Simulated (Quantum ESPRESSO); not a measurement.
Input of a Quantum ESPRESSO 7.5 run:

pw.in

```
&CONTROL
  calculation = 'scf'
  prefix = 'pwscf'
  outdir = './tmp'
  pseudo_dir = './pseudo'
  tprnfor = .true.
  tstress = .true.
  disk_io = 'nowf'
/
&SYSTEM
  ibrav = 0
  nat = 2
  ntyp = 2
  ecutwfc = 70
  nbnd = 14
  occupations = 'smearing'
  smearing = 'fd'
  degauss = 0.00367493
/
&ELECTRONS
  conv_thr = 4d-10
  electron_maxstep = 120
  mixing_beta = 0.5
/
ATOMIC_SPECIES
Ti    47.8670 Ti_ONCV_PBE-1.2.upf
Si    28.0850 Si_ONCV_PBE-1.2.upf
CELL_PARAMETERS angstrom
   3.7989490000    0.0000000000    0.0000000000
   0.0000000000    1.8066970000    2.1394810000
   0.0000000000   -1.8066970000    2.1394810000
ATOMIC_POSITIONS crystal
Ti     0.0000000000    0.0448360000    0.0448360000
Si     0.5000000000    0.5566640000    0.5566640000
K_POINTS automatic
4 5 5 0 0 0
```

Potentials or basis: SG15 PBE 1.2.

Run with:

```bash
$ OMP_NUM_THREADS=1 mpirun -n 2 pw.x -nk 2 -in pw.in > pw.out
```

Q: Estimate the largest force.

A: 0.036 eV/Å.

Q: Predict the pressure.

A: 0.5 GPa.

Q: Predict the band gap on the k mesh.

A: None (metal or under the smearing width).

Stress tensor (GPa, compression positive):
```
-1.98  0.00  0.00
 0.00  1.90  0.00
 0.00  0.00  1.57
```

Caveat: the k mesh is coarse (spacing up to 0.46 Å⁻¹), so the values aren't converged.

Cost: the PBE single point behind this (2 atoms in its input) needed 6.7 s (wall time) on 2 MPI ranks of Arm Neoverse V1. The host was shared with other jobs.
